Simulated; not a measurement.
# How much do the gradients of TlF3 depend on the method?

Cell: a computed structure from the Materials Project (it need not be an observed phase).

Space group Pnma (No. 62); a = 5.9332, b = 7.0065, c = 4.8001 Å.

```csv
site,Wyckoff,site symmetry,x,y,z
Tl,4c,.m.,0.6298,0.7500,0.9598
F5,8d,1,0.1636,0.4333,0.3424
F9,4c,.m.,0.5337,0.2500,0.6279
```

One atom of each set is listed.

First run. Method: Kohn–Sham DFT, PBE, plane waves and PAW, scalar-relativistic, 420 eV cutoff, Γ-centred 4×4×5 k-points, Fermi–Dirac smearing 0.02 eV.

```json
{"site": "Tl", "V_zz (10²¹ V/m²)": "-14.63", "η": "0.06"}
{"site": "F5", "V_zz (10²¹ V/m²)": "-11.51", "η": "0.14"}
{"site": "F9", "V_zz (10²¹ V/m²)": "14.73", "η": "0.56"}
```

Second run. The same atoms and settings, except that the functional is r2SCAN and the cutoff is 500 eV.

(1) Given the first result, estimate the second.

Results:

(1) 

```csv
site,V_zz,η,change of V_zz
Tl,-14.41,0.08,+0.22
F5,-11.06,0.15,+0.45
F9,14.27,0.57,-0.46
```

The largest change of V_zz is on F9, from 14.73 to 14.27. In per cent, |V_zz| changes by -2 on Tl, -4 to -3 on F (all sites that start above 0.5).

Spin–orbit coupling is left out, which by the program's warning shifts gradients at and beside heavy atoms such as Tl by some per cent, and by up to a factor of two.
For the first run: At this cell the PBE pressure is 6 GPa, so with PBE the cell would grow if it were relaxed. The entry's cell may itself be off.

Of two timed runs behind this (inputs of 16 atoms), the shorter needed 29 s of wall time and the longer 59 s, on one thread of AMD EPYC 7R43 (Zen 3). Launch command: `dft run input.yaml --threads 1 --pin off --max-ram 2560MiB --backend cpu --events-out ev --progress --plain --runs-dir out`. The hosts were shared with other jobs. The program was a development build.
